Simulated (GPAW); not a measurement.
# TiW (Cmmm) in GPAW: settings compared

One crystal, TiW, is run at these levels: LDA, PBEsol; tasks: equation of state, band structure.

Everything below comes from runs of GPAW 26.7.0. Logs are shortened: lines on timing, memory, paths and dates and some standing lists are left out, and cuts for length are marked. The log counts tension as positive stress, the text compression.

**1. The crystal as given**

Symmetry: Cmmm, No. 65, orthorhombic system. The conventional cell has a = 3.187 Å, b = 4.509 Å, c = 4.468 Å, α = 90.00°, β = 90.00°, γ = 90.00°. Around W (site symmetry mmm) lie 4 Ti at 2.74 Å and 4 W at 2.76 Å. Ti (site symmetry mmm) is surrounded by 4 W at 2.74 Å and 4 Ti at 2.76 Å.

The cell comes from a database or a generator and needn't be the stable form of this composition.

**2. Equation of state, LDA**

run.py

```python
from ase import Atoms
from ase.eos import EquationOfState
from ase.io import Trajectory
from ase.units import GPa
from gpaw import GPAW, PW

atoms = Atoms(['W', 'Ti'],
              cell=[[1.59372522, -2.2546343387, 0.0],
                    [1.59372522, 2.2546343387, 0.0],
                    [0.0, 0.0, 4.4681168022]],
              scaled_positions=[[0.5, 0.5, 0.5],
                                [0.0, 0.0, 0.0]],
              pbc=True)

traj = Trajectory('eos.traj', 'w')
volumes, energies = [], []
for x in [0.94, 0.96, 0.98, 1.0, 1.02, 1.04, 1.06]:
    a = atoms.copy()
    a.set_cell(atoms.cell * x**(1 / 3), scale_atoms=True)
    calc = GPAW(mode=PW(600),
                xc='LDA',
                kpts={'size': (8, 8, 5), 'gamma': True},
                occupations={'name': 'fermi-dirac', 'width': 0.05},
                nbands=26,
                convergence={'density': 1e-05, 'energy': 1e-05},
                maxiter=150,
                txt=f'eos-{x:.2f}.txt')
    a.calc = calc
    energies.append(a.get_potential_energy(force_consistent=True))
    volumes.append(a.get_volume())
    p = -a.get_stress()[:3].mean() / GPa
    calc.write(f'eos-{x:.2f}.gpw')
    traj.write(a)
    print(f'{x:.2f} {volumes[-1]:10.4f} A^3 {energies[-1]:14.6f} eV {p:9.3f} GPa', flush=True)

v0, e0, B = EquationOfState(volumes, energies, eos='birchmurnaghan').fit()
print(f'V0 = {v0:.4f} A^3, E0 = {e0:.6f} eV, B0 = {B / GPa:.2f} GPa')
```

Potentials or basis: the program's PAW data sets (release 1.2.1) made for this functional, pw.

Launch:

```sh
> OMP_NUM_THREADS=1 python run.py
```

What it wrote:

```text
__  _  _
 | _ |_)|_||  |
 |__||  | ||/\| - 26.7.0

Input parameters:
  mode=PW(ecut=600.0),
  convergence={'density': 1e-05, 'energy': 1e-05},
  kpts=MonkhorstPack(size=(8, 8, 5), gamma=True),
  maxiter=150,
  nbands=26,
  occupations=Occupations(name='fermi-dirac', width=0.05),
  xc=XC(name='LDA')

Diagonalizing LCAO Hamiltonian
Converting LCAO to pw mode

           W

       Ti

Atoms  # Å, Bohr magnetons
|   | symbol |        x |        y |        z |    initial magnetic moments |
|---|--------|----------|----------|----------|-----------------------------|
| 0 |      W | 1.561191 | 0.000000 | 2.188453 | ( 0.0000,  0.0000,  0.0000) |
| 1 |     Ti | 0.000000 | 0.000000 | 0.000000 | ( 0.0000,  0.0000,  0.0000) |

Unit cell  # Å
| periodic |        x |         y |        z |  lengths |     angles |
|----------|----------|-----------|----------|----------|------------|
|      yes | 1.561191 | -2.208608 | 0.000000 | 2.704675 |  90.000000 |
|      yes | 1.561191 |  2.208608 | 0.000000 | 2.704675 |  90.000000 |
|      yes | 0.000000 |  0.000000 | 4.376905 | 4.376905 | 109.489588 |

Number of symmetries: 8
Symmetry operations  # r_c * U_cc + t_c -> r_c
|   | kind |            matrix            |
|---|------|------------------------------|
| 0 |  E   |  1, 0, 0,  0, 1, 0,  0, 0, 1 |
| 1 |  σ   |  1, 0, 0,  0, 1, 0,  0, 0,-1 |
| 2 |  σ   |  0, 1, 0,  1, 0, 0,  0, 0, 1 |
| 3 |  C2  |  0, 1, 0,  1, 0, 0,  0, 0,-1 |
| 4 |  σ   |  0,-1, 0, -1, 0, 0,  0, 0, 1 |
| 5 |  C2  |  0,-1, 0, -1, 0, 0,  0, 0,-1 |
| 6 |  C2  | -1, 0, 0,  0,-1, 0,  0, 0, 1 |
| 7 |  i   | -1, 0, 0,  0,-1, 0,  0, 0,-1 |

BZ-sampling:
  Number of BZ points: 320
  Number of IBZ points: 63

  Monkhorst-Pack size: [8, 8, 5]
  Monkhorst-Pack shift: [0.0625, 0.0625, 0.0]

K-points  # in reciprocal-cell coordinates
|     |                                coordinates |     weight |
|-----|--------------------------------------------|------------|
|   0 | (  0.00000000,   0.00000000,   0.00000000) | 0.00312500 |
|   1 | (  0.00000000,   0.00000000,   0.20000000) | 0.00625000 |
|   2 | (  0.00000000,   0.00000000,   0.40000000) | 0.00625000 |
|   3 | (  0.12500000,  -0.12500000,   0.00000000) | 0.00625000 |
|   4 | (  0.12500000,  -0.12500000,   0.20000000) | 0.01250000 |
|   5 | (  0.12500000,  -0.12500000,   0.40000000) | 0.01250000 |
|   6 | (  0.12500000,   0.00000000,   0.00000000) | 0.01250000 |
|   7 | (  0.12500000,   0.00000000,   0.20000000) | 0.02500000 |
|   8 | (  0.12500000,   0.00000000,   0.40000000) | 0.02500000 |
|   9 | (  0.12500000,   0.12500000,   0.00000000) | 0.00625000 |
| ... |                                            |            |
|  62 | (  0.50000000,   0.50000000,   0.40000000) | 0.00625000 |

Plane wave coefficients: 1043
Cutoff: 600.0 eV

Spin-components: 1 (collinear spins)
Bands:           26
Projectors:      12
Spin-degeneracy: 2
Datatype:        complex128

Parallelization:
  kpt:    1
  domain: 1
  band:   1

Density:
  Valence electrons: 26.0
  Components: 1
  Grid points: [16 16 25]
  Charge: 0.0  # |e|

Potential:
  Grid points: [16 16 25]

species:
  W:
    name:    Tungsten
    Z:       74.0
    valence: 14
    core:    60
    charge:  0.0  # [|e|]
    compensation charges:
      type: gauss
      rc: 0.40  # [Å]
      lmax: 2
    cutoffs:
      filter: 2.36  # [Å]
      core: 3.02  # [Å]
    projectors
    | kind |    occ | energy [eV] | rcut [Å] |
    |------|--------|-------------|----------|
    |   5s |  2.000 |     -79.053 |    1.344 |
    |   6s |  2.000 |      -5.886 |    1.344 |
    |   5p |  6.000 |     -43.417 |    1.355 |
    |   6p |  0.000 |      -1.469 |    1.355 |
    |   5d |  4.000 |      -4.693 |    1.228 |
    |    d |        |      22.518 |    1.228 |

    Using partial waves for W as LCAO basis

  Ti:
    name:    Titanium
    Z:       22.0
    valence: 12
    core:    10
    charge:  0.0  # [|e|]
    compensation charges:
      type: gauss
      rc: 0.38  # [Å]
      lmax: 2
    cutoffs:
      filter: 2.23  # [Å]
      core: 1.02  # [Å]
    projectors
    | kind |    occ | energy [eV] | rcut [Å] |
    |------|--------|-------------|----------|
    |   3s |  2.000 |     -62.257 |    1.270 |
    |   4s |  2.000 |      -4.593 |    1.270 |
    |   3p |  6.000 |     -38.791 |    1.058 |
    |   4p |  0.000 |      -1.536 |    1.058 |
    |   3d |  2.000 |      -4.463 |    1.058 |
    |    d |        |      22.748 |    1.058 |

    Using partial waves for Ti as LCAO basis

Reference energy: -461690.055273  # eV

eigensolver:
  PPCG
  Converge bands: occupied
  niter=2

density mixing:
  MSR1-Mixer
  Pratt-step length: 0.05
  Maximum mixing coefficient: 0.75
  Old densities: 10
  SVD Regularization: 0.005
  Good broyden scale: 1.0
  Trust region scale: 1.0
  Backstep threshold: 4.0
  History deletion threshold: 6.0
  Fourier metric: weight=20.0, sigma=0.015

occupation numbers:
  Fermi-Dirac:
    width: 0.0500  # eV

poisson solver:
  ecut: 4800.0  # eV

xc functional:
  name: None

convergence criteria:
- Maximum integral of absolute [dens]ity change: 1e-05 electrons / valence electron
- Maximum [total energy] change in last 3 cyles: 1e-05 eV / valence electron
- Maximum integral of absolute [eigenst]ate change: 4e-08 eV^2 / valence electron
maximum number of iterations: 150

SCF iterations
|iter     | |      energy | eigst |  dens |
|---------|-|-------------|-------|-------|
|iter:   1| |  -20.767814 | +0.05 |       |
|iter:   2| |  -20.679770 | -2.71 | -1.30 |
|iter:   3| |  -20.631000 | -1.66 | -1.34 |
|iter:   4| |  -20.420695 | -2.37 | -1.35 |
|iter:   5| |  -20.335884 | -3.26 | -1.58 |
|iter:   6| |  -20.339176 | -4.07 | -2.22 |
|iter:   7| |  -20.340101 | -4.35 | -2.58 |
|iter:   8| |  -20.340127 | -5.81 | -3.33 |
|iter:   9| |  -20.340129c| -7.14 | -3.92 |
|iter:  10| |  -20.340129c| -8.41c| -4.46 |
|iter:  11| |  -20.340129c| -9.33c| -5.47c|

Converged in 11 steps
Energy contributions relative to reference atoms: (reference = -461690.055273)

Energy contributions:
  Kinetic:          16.581380
  Coulomb:         -15.726411
  Zero:             -0.081294
  External:          0.000000
  Xc:              -21.100449
  Entropy:          -0.026710
  Spinorbit:         0.000000
  ----------------------------
  Free energy:     -20.353484
  Extrapolated:    -20.340129

dipole moment: (-9.968677, 0.000000, -13.973931)  # |e|*Ang

Fermi level: 11.946
Eigenvalues  # (at kpt = [0.000, 0.000, 0.000])
| band index |      eig [eV] | occ [0-2] |
|------------|---------------|-----------|
|          0 |       -61.098 |     2.000 |
|        ... |               |           |
|          3 |       -25.174 |     2.000 |
|          4 |       -24.967 |     2.000 |
|          5 |       -20.096 |     2.000 |
|          6 |       -19.871 |     2.000 |
|          7 |       -19.745 |     2.000 |
|          8 |         4.146 |     2.000 |
[... 8 lines left out ...]
|         17 |        15.114 |     0.000 |
|         18 |        15.751 |     0.000 |
|        ... |               |           |
|         25 |        35.886 |     0.000 |

No gap
No difference between direct/indirect transitions

Stress tensor  # eV/Ang^3
|        x |         y |         z |
|----------|-----------|-----------|
| 0.002743 |  0.000000 |  0.000000 |
| 0.000000 | -0.018380 |  0.000000 |
| 0.000000 |  0.000000 | -0.010489 |

# Writing to eos-0.94.gpw (mode='')
```

eos-0.96.txt:

```text
SCF iterations
|iter     | |      energy | eigst |  dens |
|---------|-|-------------|-------|-------|
|iter:   1| |  -20.776872 | +0.04 |       |
|iter:   2| |  -20.687064 | -2.71 | -1.29 |
|iter:   3| |  -20.654535 | -1.62 | -1.33 |
|iter:   4| |  -20.454920 | -2.31 | -1.32 |
|iter:   5| |  -20.333871 | -3.13 | -1.51 |
|iter:   6| |  -20.337045 | -3.99 | -2.20 |
[... 44 lines left out ...]
|         18 |        15.345 |     0.000 |
|        ... |               |           |
|         25 |        35.211 |     0.000 |

No gap
No difference between direct/indirect transitions

Stress tensor  # eV/Ang^3
|        x |        y |        z |
|----------|----------|----------|
| 0.030940 | 0.000000 | 0.000000 |
| 0.000000 | 0.011190 | 0.000000 |
| 0.000000 | 0.000000 | 0.016402 |

# Writing to eos-0.96.gpw (mode='')
```

Wall time 2.8 min (1 thread of Arm Neoverse V2, shared host); peak memory 0.31 GiB.

What came out:

| Quantity | Value |
| --- | --- |
| Equilibrium volume | 15.22 Å³/atom |
| Bulk modulus at fixed shape and positions | 216 GPa |
| Pressure derivative of the bulk modulus | 3.7 |

Energy against volume, from the lowest point:
```
volume (Å³/atom)  energy (meV/atom)
          15.092               0.00
          15.413               0.74
          15.734              10.13
          16.055              27.32
          16.376              51.59
          16.697              82.26
          17.018             118.77
```

Caveat: the cell was scaled at fixed shape and fractional positions, which overstates the stiffness of a crystal with free parameters, most of all of layers and chains.

**3. Band structure, PBEsol**

run.py

```python
from ase import Atoms
from ase.dft.bandgap import bandgap
from ase.io import write
from ase.units import GPa
from gpaw import GPAW, PW, setup_paths

setup_paths.insert(0, '.')

atoms = Atoms(['W', 'Ti'],
              cell=[[1.59372522, -2.2546343387, 0.0],
                    [1.59372522, 2.2546343387, 0.0],
                    [0.0, 0.0, 4.4681168022]],
              scaled_positions=[[0.5, 0.5, 0.5],
                                [0.0, 0.0, 0.0]],
              pbc=True)

calc = GPAW(mode=PW(600),
            xc='PBEsol',
            kpts={'size': (8, 8, 5), 'gamma': True},
            occupations={'name': 'fermi-dirac', 'width': 0.05},
            nbands=26,
            convergence={'density': 1e-05, 'energy': 1e-05},
            maxiter=150,
            txt='gpaw.txt')
atoms.calc = calc
energy = atoms.get_potential_energy()
forces = atoms.get_forces()
stress = atoms.get_stress()
calc.write('gs.gpw')
write('result.traj', atoms)
print(f'Energy: {energy:.6f} eV')
print('Forces (eV/A):')
print(forces.round(4))
print('Stress (GPa):', (stress / GPa).round(3))
print('Fermi level:', round(calc.get_fermi_level(), 4), 'eV')
print(f'Gap: {bandgap(calc)[0]:.4f} eV, direct: {bandgap(calc, direct=True)[0]:.4f} eV')

path = atoms.cell.bandpath('GXSRAZGYX1A1TY,ZT', npoints=80, eps=1e-4)
bs_calc = calc.fixed_density(kpts=path, symmetry='off', nbands=38,
                             convergence={'bands': 'CBM+6.0', 'eigenstates': 1e-6}, txt='bands.txt')
bs = bs_calc.band_structure()
bs.write('bs.json')
print(f'Gap on the path: {bandgap(bs_calc)[0]:.4f} eV')
```

Potentials or basis: PAW data sets generated in the run's folder for this functional, pw.

Launch:

```sh
> gpaw-setup -f PBEsol Ti W
> OMP_NUM_THREADS=1 python run.py
```

gpaw.txt:

```text
__  _  _
 | _ |_)|_||  |
 |__||  | ||/\| - 26.7.0

Input parameters:
  mode=PW(ecut=600.0),
  convergence={'density': 1e-05, 'energy': 1e-05},
  kpts=MonkhorstPack(size=(8, 8, 5), gamma=True),
  maxiter=150,
  nbands=26,
  occupations=Occupations(name='fermi-dirac', width=0.05),
  xc=XC(name='PBEsol')

Diagonalizing LCAO Hamiltonian
Converting LCAO to pw mode

           W

       Ti

Atoms  # Å, Bohr magnetons
|   | symbol |        x |        y |        z |    initial magnetic moments |
|---|--------|----------|----------|----------|-----------------------------|
| 0 |      W | 1.593725 | 0.000000 | 2.234058 | ( 0.0000,  0.0000,  0.0000) |
| 1 |     Ti | 0.000000 | 0.000000 | 0.000000 | ( 0.0000,  0.0000,  0.0000) |

Unit cell  # Å
| periodic |        x |         y |        z |  lengths |     angles |
|----------|----------|-----------|----------|----------|------------|
|      yes | 1.593725 | -2.254634 | 0.000000 | 2.761039 |  90.000000 |
|      yes | 1.593725 |  2.254634 | 0.000000 | 2.761039 |  90.000000 |
|      yes | 0.000000 |  0.000000 | 4.468117 | 4.468117 | 109.489588 |

Number of symmetries: 8
Symmetry operations  # r_c * U_cc + t_c -> r_c
|   | kind |            matrix            |
|---|------|------------------------------|
| 0 |  E   |  1, 0, 0,  0, 1, 0,  0, 0, 1 |
| 1 |  σ   |  1, 0, 0,  0, 1, 0,  0, 0,-1 |
| 2 |  σ   |  0, 1, 0,  1, 0, 0,  0, 0, 1 |
| 3 |  C2  |  0, 1, 0,  1, 0, 0,  0, 0,-1 |
| 4 |  σ   |  0,-1, 0, -1, 0, 0,  0, 0, 1 |
| 5 |  C2  |  0,-1, 0, -1, 0, 0,  0, 0,-1 |
[... 130 lines left out ...]
- Maximum integral of absolute [dens]ity change: 1e-05 electrons / valence electron
- Maximum [total energy] change in last 3 cyles: 1e-05 eV / valence electron
- Maximum integral of absolute [eigenst]ate change: 4e-08 eV^2 / valence electron
maximum number of iterations: 150

SCF iterations
|iter     | |      energy | eigst |  dens |
|---------|-|-------------|-------|-------|
|iter:   1| |  -20.081656 | +0.01 |       |
|iter:   2| |  -19.982786 | -2.70 | -1.24 |
|iter:   3| |  -20.014809 | -1.51 | -1.28 |
|iter:   4| |  -19.812362 | -2.17 | -1.25 |
|iter:   5| |  -19.594312 | -2.93 | -1.40 |
|iter:   6| |  -19.597783 | -3.65 | -2.11 |
|iter:   7| |  -19.598350 | -4.03 | -2.49 |
|iter:   8| |  -19.598344 | -5.69 | -3.33 |
|iter:   9| |  -19.598351c| -7.14 | -3.81 |
|iter:  10| |  -19.598351c| -7.75c| -4.27 |
|iter:  11| |  -19.598351c| -8.57c| -5.14c|

Converged in 11 steps
Energy contributions relative to reference atoms: (reference = -461840.518822)

Energy contributions:
  Kinetic:           6.918452
  Coulomb:          -8.360733
  Zero:             -0.016167
  External:          0.000000
  Xc:              -18.125333
  Entropy:          -0.029141
  Spinorbit:         0.000000
  ----------------------------
  Free energy:     -19.612922
  Extrapolated:    -19.598351

dipole moment: (-10.174551, 0.000000, -14.262522)  # |e|*Ang

Fermi level: 11.207
Eigenvalues  # (at kpt = [0.000, 0.000, 0.000])
| band index |      eig [eV] | occ [0-2] |
|------------|---------------|-----------|
|          0 |       -61.915 |     2.000 |
|        ... |               |           |
|          3 |       -26.038 |     2.000 |
|          4 |       -25.860 |     2.000 |
|          5 |       -21.103 |     2.000 |
|          6 |       -20.941 |     2.000 |
|          7 |       -20.843 |     2.000 |
|          8 |         3.604 |     2.000 |
[... 8 lines left out ...]
|         17 |        14.235 |     0.000 |
|         18 |        14.802 |     0.000 |
|        ... |               |           |
|         25 |        34.035 |     0.000 |

No gap
No difference between direct/indirect transitions

Forces  # eV/Ang
|        x |       y |       z |
|----------|---------|---------|
| -0.00000 | 0.00000 | 0.00000 |  # W    0
|  0.00000 | 0.00000 | 0.00000 |  # Ti   1

Stress tensor  # eV/Ang^3
|        x |        y |        z |
|----------|----------|----------|
| 0.043815 | 0.000000 | 0.000000 |
| 0.000000 | 0.028066 | 0.000000 |
| 0.000000 | 0.000000 | 0.027852 |

# Writing to gs.gpw (mode='')
```

stdout:

```text
Energy: -19.598351 eV
Forces (eV/A):
[[-0.  0.  0.]
 [ 0.  0.  0.]]
Stress (GPa): [7.02  4.497 4.462 0.    0.    0.   ]
Fermi level: 11.2066 eV
Gap: 0.0000 eV, direct: 0.0000 eV
Gap on the path: 0.0000 eV
```

bands.txt:

```text
Diagonalizing LCAO Hamiltonian
Converting LCAO to pw mode
convergence criteria:
- Maximum integral of absolute [eigenst]ate change: 1e-06 eV^2 / valence electron
maximum number of iterations: 150

SCF iterations
|iter     | |      energy | eigst |  dens |
|---------|-|-------------|-------|-------|
|iter:   1| |             | +0.38 |       |
[... 84 lines left out ...]
         [-0.20833333,  0.20833333,  0.5       ],
         [-0.25      ,  0.25      ,  0.5       ],
         [-0.29166667,  0.29166667,  0.5       ],
         [-0.33333333,  0.33333333,  0.5       ],
         [-0.375     ,  0.375     ,  0.5       ],
         [-0.41666667,  0.41666667,  0.5       ],
         [-0.45833333,  0.45833333,  0.5       ],
         [-0.5       ,  0.5       ,  0.5       ]])),
  maxiter=150,
  nbands=38,
  occupations=Occupations(name='fermi-dirac', width=0.05),
  symmetry=Symmetry(point_group=False, time_reversal=False),
  xc=XC(name='PBEsol')
```

Wall time 48 s (1 thread of Arm Neoverse V2, shared host); peak memory 0.27 GiB.

What came out:

```yaml
Free_energy: -19.6129 eV
Pressure: -5.3 GPa
Band_gap_along_the_path: none (metal or under the smearing width)
```

Levels at the corners of the path, in eV from the Fermi level:
| point | band 10 | band 11 | band 12 | band 13 | band 14 | band 15 |
| --- | --- | --- | --- | --- | --- | --- |
| Γ | -4.03 | -2.01 | 0.35 | 0.49 | 0.69 | 1.52 |
| X | -3.02 | -2.63 | -1.77 | -0.05 | 2.75 | 2.87 |
| S | -2.32 | -1.82 | -1.37 | -0.63 | -0.05 | 2.66 |
| R | -3.99 | -1.92 | -0.92 | 1.36 | 1.45 | 2.89 |
| A | -2.40 | -1.66 | -1.27 | -1.17 | -0.89 | 3.35 |
| Z | -4.08 | -1.69 | -0.86 | 0.17 | 0.46 | 2.36 |
| Γ | -4.03 | -2.01 | 0.35 | 0.49 | 0.69 | 1.52 |
| Y | -3.73 | -3.22 | -1.60 | 1.35 | 3.06 | 3.62 |
| X1 | -3.02 | -2.63 | -1.77 | -0.05 | 2.75 | 2.87 |
| A1 | -2.40 | -1.66 | -1.27 | -1.17 | -0.89 | 3.35 |
| T | -2.78 | -1.75 | -1.16 | 0.24 | 1.18 | 1.24 |
| Y | -3.73 | -3.22 | -1.60 | 1.35 | 3.06 | 3.62 |
| Z | -4.08 | -1.69 | -0.86 | 0.17 | 0.46 | 2.36 |
| T | -2.78 | -1.75 | -1.16 | 0.24 | 1.18 | 1.24 |

Caveat: spin-orbit coupling is left out, which moves the levels of the heavy elements.

(Part 1 of 2 ends here.)
